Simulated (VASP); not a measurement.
Input of a VASP 6.6.1 run:

The input INCAR:

```
PREC = Accurate
ENCUT = 600
EDIFF = 1E-6
ISMEAR = 0
SIGMA = 0.1
LREAL = F
LASPH = T
NELM = 100
ALGO = Normal
ISIF = 3
LWAVE = F
LCHARG = F
GGA = PE
IBRION = 2
NSW = 60
EDIFFG = -0.04
```

KPOINTS

```
Automatic mesh
0
Gamma
  6 6 6
```

Contents of POSCAR:

```
NaHF2
1.0
    1.6972920000      0.9799320000      4.5708320000
   -1.6972920000      0.9799320000      4.5708320000
    0.0000000000     -1.9598640000      4.5708320000
Na H F
1 1 2
Direct
    0.0000000000      0.0000000000      0.0000000000
    0.5000000000      0.5000000000      0.5000000000
    0.5829190000      0.5829190000      0.5829190000
    0.4170810000      0.4170810000      0.4170810000
```

Potentials or basis: VASP PAW PBE potentials, release 64 (Na_pv, H, F).

Run with:

```bash
$ cat potpaw_PBE.64/Na_pv/POTCAR potpaw_PBE.64/H/POTCAR potpaw_PBE.64/F/POTCAR > POTCAR
$ mpirun -np 1 vasp_std > vasp.out
```

Q: Estimate the band gap on the k mesh.

A: 6.84 eV, indirect (least direct gap 7.04 eV).

Q: Predict the space group after relaxing (to 0.05 Å).

A: R-3m (No. 166).

Final structure:
```
Na H F
1.0
     1.74291    1.00627    4.67457
    -1.74291    1.00627    4.67457
     0.00000   -2.01254    4.67457
Na H F
1 1 2
Direct
  0.00000 0.00000 0.00000
  0.50000 0.50000 0.50000
  0.58189 0.58189 0.58189
  0.41811 0.41811 0.41811
```

A k mesh can miss the band edges. PBE gaps usually lie below the measured ones, often by a third to a half.

Timing: the PBE cell relaxation behind this (4 atoms in its input) took 57 s of wall time on one MPI rank of Intel Xeon 6975P-C (Granite Rapids). The host was shared with other jobs.
